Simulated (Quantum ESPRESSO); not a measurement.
The system is LaP.

```
La P
1.0
     0.00000    3.01250    3.01250
     3.01250    0.00000    3.01250
     3.01250    3.01250    0.00000
La P
1 1
Direct
  0.00000 0.00000 0.00000
  0.50000 0.50000 0.50000
```

Base run:

| Quantity | Value |
| --- | --- |
| Program | Quantum ESPRESSO 7.5 |
| Functional | PBEsol |
| Potentials or basis | GBRV 1.5 PBEsol |
| Cutoff | 612 eV |
| Density cutoff | 4898 eV |
| k mesh | 8 × 8 × 8 |
| Occupations | fermi-dirac, width 0.05 eV |
| Spin | no spin polarisation |

Its results: band gap on the k mesh none (metal or under the smearing width); pressure -1.7 GPa.

Question: The run is repeated on the same cell with these changes: functional from PBEsol to LDA; potentials or basis from GBRV 1.5 PBEsol to GBRV 1.5 LDA. What comes out?

Answer: Band gap on the k mesh none (metal or under the smearing width); pressure -3.2 GPa.

Caveats: some levels on the path didn't converge (some runs); spin-orbit coupling is left out, which moves the levels of the heavy elements (some runs).

Wall times with 2 atoms in the input: PBEsol single point, 34 s on 2 MPI ranks of AMD EPYC 7R43 (Zen 3); LDA band structure, 38 s on 2 MPI ranks of Intel Xeon 6975P-C (Granite Rapids). This isn't a like-for-like benchmark. The hosts were shared, so the times are rough.
